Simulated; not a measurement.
# Ti3AlC: further runs on the relaxed cell

The task here is to estimate one member of a computed series from the others.

Computed with an electronic-structure code (DFT PBE, scalar-relativistic, plane waves, PAW, unless a step's input says otherwise).

1 further run of the same task is left out (set aside as unsound or not needed).

**The starting structure**

It takes space group Pm-3m (No. 221, cubic). Conventional cell: a = 4.179 Å, b = 4.179 Å, c = 4.179 Å, α = 90.00°, β = 90.00°, γ = 90.00°. Ti (site symmetry 4/mmm) has 2 C at 2.09 Å as nearest neighbours. Al (site symmetry m-3m) has 12 Ti at 2.95 Å as nearest neighbours. C (site symmetry m-3m) is surrounded by 6 Ti at 2.09 Å.

As a file:

```
Ti Al C
1.0
     4.17888    0.00000    0.00000
     0.00000    4.17888    0.00000
     0.00000    0.00000    4.17888
Ti Al C
3 1 1
Direct
  0.50000 0.50000 0.00000
  0.50000 0.00000 0.50000
  0.00000 0.50000 0.50000
  0.00000 0.00000 0.00000
  0.50000 0.50000 0.50000
```

It goes back to an entry of the Materials Project, which need not be the stable form.

It is the result of an earlier relaxation at this level (volume 14.60 Å³/atom; gap on the mesh: none (metal)).

The first run:

File input.yaml:

```yaml
crystal:
  lattice:
    - [4.1788797099, 0.0, 0.0]
    - [0.0, 4.1788797099, 0.0]
    - [0.0, 0.0, 4.1788797099]
  atoms:
    - { symbol: Ti, position: [0.5, 0.5, 0.0] }
    - { symbol: Ti, position: [0.5, 0.0, 0.5] }
    - { symbol: Ti, position: [0.0, 0.5, 0.5] }
    - { symbol: Al, position: [0.0, 0.0, 0.0] }
    - { symbol: C, position: [0.5, 0.5, 0.5] }
basis:
  ecutwfc: 420
kpoints:
  mp_grid: { grid: [8, 8, 8] }
  band_path:
    path:
      - [[0.0, 0.0, 0.0], [0.0, 0.5, 0.0], [0.5, 0.5, 0.0], [0.0, 0.0, 0.0], [0.5, 0.5, 0.5], [0.0, 0.5, 0.0]]
      - [[0.5, 0.5, 0.5], [0.5, 0.5, 0.0]]
    npoints: 14
hamiltonian:
  xc: pbe
scf:
  occupations: { method: gaussian, width: 0.1 }
  n_extra_bands: 12
output:
  forces: true
  stress: true
  eigenvalues: true
  populations: true
  dos: { projected: true, de: 0.02, nscf_kmesh: { grid: [12, 12, 12] } }
  bader: true
  write_density: true
  write_potential: true
  elf: true
  volumetric_format: npy
```

The run is started by

```console
dft run input.yaml --threads 1 --pin off --max-ram 2560MiB --backend cpu --events-out ev --progress --plain --runs-dir out
```

Among the steps run: Electronic structure at the relaxed geometry; Back to the database's cell; Volume × 0.97; Volume × 1.03; Point at V/V0 = 0.94; Volume × 1.06; Point at V/V0 = 0.91; Volume × 1.10; Point at V/V0 = 0.88.

One table of the session follows, with a row left open; its other results are not shown here.

It belongs to the step «Fit of the equation of state». 

| volume (Å³/atom) | energy above the lowest point (meV/atom) | pressure (GPa) |
| --- | --- | --- |
| 12.844 | 123.9 | 25.24 |
| 13.282 | 65.9 | 17.43 |
| 13.719 | 27.7 | 10.72 |
| 14.157 | 6.5 | 4.96 |
| 14.595 | 0.0 | 0.00 |
| 15.033 | ? | ? |
| 15.471 | 22.8 | -7.92 |
| 16.055 | 59.5 | -12.01 |

Estimate the missing values for volume (Å³/atom) = 15.033.

Worked estimate for «energy above the lowest point (meV/atom)». A straight line through the neighbours (14.595, 0.0) and (15.471, 22.8) gives 0.0 + (22.8 − 0.0) × (15.033 − 14.595) / (15.471 − 14.595) = 11.4; a parabola fitted to 4 rows on both sides gives 6.2.

As computed: energy above the lowest point (meV/atom): 6.0; pressure (GPa): -4.26. In «energy above the lowest point (meV/atom)» the line misses by +5.4 and the parabola by +0.2.

Wall times with 5 atoms in the input, where recorded: PBE single point (9 runs), 3.8 to 55 s each; PBE cell relaxation, 18 s. They ran on one thread of Arm Neoverse V1. The times give a sense of scale, and aren't a controlled comparison. The hosts were shared, so the times are rough. The program was a development build.
